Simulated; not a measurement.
# SnS: what a change does to the field gradients

Base: a COD entry, whose atoms a relaxation with PBE at fixed cell left in place.

```xyz
2
Lattice="0.0000 2.9000 2.9000 2.9000 0.0000 2.9000 2.9000 2.9000 0.0000" Properties=species:S:1:pos:R:3 pbc="T T T"
Sn    2.9000    2.9000    2.9000
S     0.0000    0.0000    0.0000
```

Atom numbers follow the list; atoms alike are taken as one site, whose name carries the number of the first.

All values are calculated (DFT, PBE, plane waves and PAW, scalar-relativistic, 420 eV cutoff, Γ-centred 13×13×13 k-points, Fermi–Dirac smearing 0.02 eV), not measured.

(1) Variant: z compressed by 1 %, ions relaxed. What happens to the gradients (10²¹ V/m²)?

## Answers

(1) 

```tsv
site	atoms	V_zz base	η base	V_zz variant	η variant
Sn	1	0.00	–	-1.42	0.00
S	2	0.00	–	-0.075	0.00
```

The largest change of V_zz is on Sn, from 0.00 to -1.42.

For the variant: Without spin–orbit coupling (the program notes it for Sn) the gradients can shift by some per cent, and by up to a factor of two, as the program warns. With a gap of 0.4 eV on this mesh, the gradients can still move by some per cent as the k-mesh gets denser.

Time and hardware: of two timed runs behind this (inputs of 2 atoms), the shorter needed 4.1 s of wall time and the longer 8.5 s, on one thread of Intel Xeon Platinum 8488C (Sapphire Rapids). The hosts were shared with other jobs. The program was a development build.
